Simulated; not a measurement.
## SnAs: hydrostatic pressure series

Computed with DFT PBEsol, scalar-relativistic, plane waves, PAW. Run with 420 eV cutoff, 12×12×12 k-mesh, Gaussian smearing of 0.10 eV, no spin polarisation.

The relaxed crystal:

```xyz
2
Lattice="0.0000 2.8565 2.8565 2.8565 0.0000 2.8565 2.8565 2.8565 0.0000" Properties=species:S:1:pos:R:3 pbc="T T T"
Sn    0.0000    0.0000    0.0000
As    2.8565    2.8565    2.8565
```

Cell and atoms are relaxed at each pressure within the symmetry of the start, at zero temperature, so transitions that lower the symmetry aren't seen. The k-mesh given is that at zero pressure and may differ at others. a, b and c are the lengths of the cell vectors above.

A cell with an odd number of electrons and no spin polarisation is a metal by construction and may be lower with spin.

```
P (GPa) V (Å³/atom) V/V0  a (Å) b (Å) c (Å)
     -1        23.63  1.014  4.058  4.058  4.058
      0        23.31  1.000  4.040  4.040  4.040
      1        22.99  0.986  4.021  4.021  4.021
      4        22.19  0.952  3.974  3.974  3.974
     12        20.61  0.884  3.878  3.878  3.878
     25        18.91  0.811  3.767  3.767  3.767
     50        16.89  0.725  3.629  3.629  3.629
     90        15.01  0.644  3.489  3.489  3.489
```

Q: What bulk modulus and pressure derivative fit these points?

A: A third-order Birch–Murnaghan fit gives B0 = 74 GPa and B0' = 4.6.

Time and hardware: 8 of the runs behind this (inputs of 2 atoms) took 14 to 36 s of wall time each (median 24 s), on one thread of Arm Neoverse N1 or Arm Neoverse V1. Of these: PBEsol cell relaxation, 14 s. Launch command of the longest: `dft run input.yaml --threads 1 --pin off --max-ram 2560MiB --backend cpu --events-out ev --progress --plain --runs-dir out`. The hosts were shared with other jobs. The program was a development build.
